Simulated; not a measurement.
**NMR crystallography of NaCaVO4: given against relaxed positions**

Start: an entry of the Crystallography Open Database (COD), atoms as given.

Space group Cmcm (No. 63); a = 5.8600, b = 9.2550, c = 7.1240 Å.

```csv
site,Wyckoff,site symmetry,x,y,z
Na,4b,2/m..,0.5000,0.0000,0.0000
Ca,4c,m2m,0.5000,0.6700,0.2500
V,4c,m2m,0.5000,0.3480,0.2500
O7,8f,m..,0.5000,0.7500,0.5600
O11,8g,..m,0.7650,0.9450,0.2500
```

One atom of each set is listed; the run and its k-mesh use a cell of 14 atoms with edges of 5.48, 5.48, 7.12 Å.

Level of theory: DFT, PBE, plane waves and PAW, scalar-relativistic, 420 eV cutoff, Γ-centred 4×4×3 k-points, Fermi–Dirac smearing 0.02 eV.

The largest force at the start is 4.1 eV/Å. Relaxing the ions at fixed cell moves them by 0.246 Å at most (atom 12, O) and 0.142 Å rms. End positions:

Na (0.5000, 0.0000, 0.0000)
Ca (0.5000, 0.6813, 0.2500)
V (0.5000, 0.3561, 0.2500)
O7 (0.5000, 0.7511, 0.5547)
O11 (0.7692, 0.9714, 0.2500)

| site | moved (Å) | first shell before | first shell after | V_zz before (10²¹ V/m²) | η before |
| --- | --- | --- | --- | --- | --- |
| Na | 0.000 | 6 O at 2.35–2.42 Å | 6 O at 2.34–2.39 Å | 0.59 | 0.74 |
| Ca | 0.105 | 4 O at 2.33–2.50 Å; also 2 O at 2.98 Å | 4 O at 2.26–2.37 Å | -3.86 | 0.90 |
| V | 0.075 | 4 O at 1.63–1.64 Å | 4 O at 1.71–1.72 Å | 3.06 | 0.15 |
| O7 | 0.039 | 1 V at 1.63 Å | 1 V at 1.71 Å | 0.91 | 0.09 |
| O11 | 0.246 | 1 V at 1.64 Å | 1 V at 1.72 Å | 2.30 | 0.39 |

(1) How do the gradients change?

## Answers

(1) 

| site | V_zz after | η after | change of V_zz |
| --- | --- | --- | --- |
| Na | -0.46 | 0.64 | – |
| Ca | -5.02 | 0.61 | -1.16 |
| V | 2.15 | 0.23 | – |
| O7 | -1.22 | 0.88 | – |
| O11 | -1.68 | 0.74 | – |

The largest change of V_zz along a kept axis is on Ca, from -3.86 to -5.02. The whole tensor moves most on V, by 4.39 along its most changed direction. In per cent, |V_zz| changes by +30 on Ca (all sites that start above 0.5, bar those whose gradient vanishes or changes sign or whose main axis turns by over 40°). Where |V_zz| stays above 0.1 and the axes keep their order, η moves most on Ca, from 0.90 to 0.61. On V, O11, O7, Na the largest principal value lies along another axis in the second run, so the two V_zz can't be compared directly. Forces this large mark an entry whose positions are poorly determined or wrongly transcribed.

Before: The database positions are far from the calculated equilibrium, so these values describe the entry as written and may be far from the real compound's.
After: The database positions were far from equilibrium, so the relaxed structure may not be the compound's real one.

Timing: of two timed runs behind this (inputs of 14 atoms), the shorter needed 17 s of wall time and the longer 60 s, on one thread of Intel Xeon Platinum 8488C (Sapphire Rapids). Launch command: `dft run input.yaml --threads 1 --pin off --max-ram 2560MiB --backend cpu --events-out ev --progress --plain --runs-dir out`. The hosts were shared, and the program was a development build.
